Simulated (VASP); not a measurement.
Runs of VASP 6.6.1 on ZnSe (Stilleite). The structure is cubic, space group F-43m (No. 216). Conventional cell: a = 5.668 Å, b = 5.668 Å, c = 5.668 Å, α = 90.00°, β = 90.00°, γ = 90.00°. Se (site symmetry -43m) has 4 Zn at 2.45 Å as nearest neighbours. Around Zn (site symmetry -43m) lie 4 Se at 2.45 Å. 

```csv
task,level,potentials or basis,spin,cell,k mesh,cutoff (eV),smearing,monkhorst-Pack mesh,optimiser,grid for exact exchange (PRECFOCK),other keys,mesh quality,gap on the mesh (eV),pressure (GPa)
single point,RPBE,"VASP PAW PBE potentials, release 54 (Se, Zn)",off,as given,8 × 8 × 8,520,gaussian 0.05 eV,-,-,-,-,not flagged,(b),4.6
relaxation of cell and atoms,LDA,"VASP PAW LDA potentials, release 54 (Se, Zn)",off,"relaxed from: atoms moved at random, drawn with an rms of 0.02 Å",8 × 8 × 8,600,fermi-dirac 0.05 eV,yes,BFGS,-,shifted = yes; ISYM = 1,not flagged,-,0.0
electrostatic potential,revTPSS+D3,"VASP PAW PBE potentials, release 64 (Se, Zn)","SOC, no magnetisation",volume scaled by 1.25,6 × 6 × 6,520,gaussian 0.05 eV,-,-,-,-,not flagged,-,(a)
single point,HSEsol+D4,"VASP PAW PBE potentials, release 54 (Se, Zn)",off,volume scaled by 1.25,4 × 4 × 4,520,gaussian 0.1 eV,-,-,Fast,-,coarse,1.35,-10.6
```

Problem. Estimate the missing entries.

Solution. (a) -11.0; (b) 1.45.

Caveats: some runs use coarse meshes; the PAW data sets were made with another functional, which shifts forces and pressure a little (some runs).

A k mesh can miss the band edges, and rows without SOC leave out spin-orbit coupling on Se.

Runs at the PBE level aren't shown here.

Timing: 4 timed runs behind this (inputs of 2 atoms) took 26 s to 11 min of wall time each, on one MPI rank of AMD EPYC 9R45 (Zen 5) or Intel Xeon Platinum 8488C (Sapphire Rapids). Among them: RPBE single point, 26 s; HSEsol+D4 single point, 3.7 min; LDA cell relaxation, 11 min. This isn't a like-for-like benchmark. The hosts were shared with other jobs.
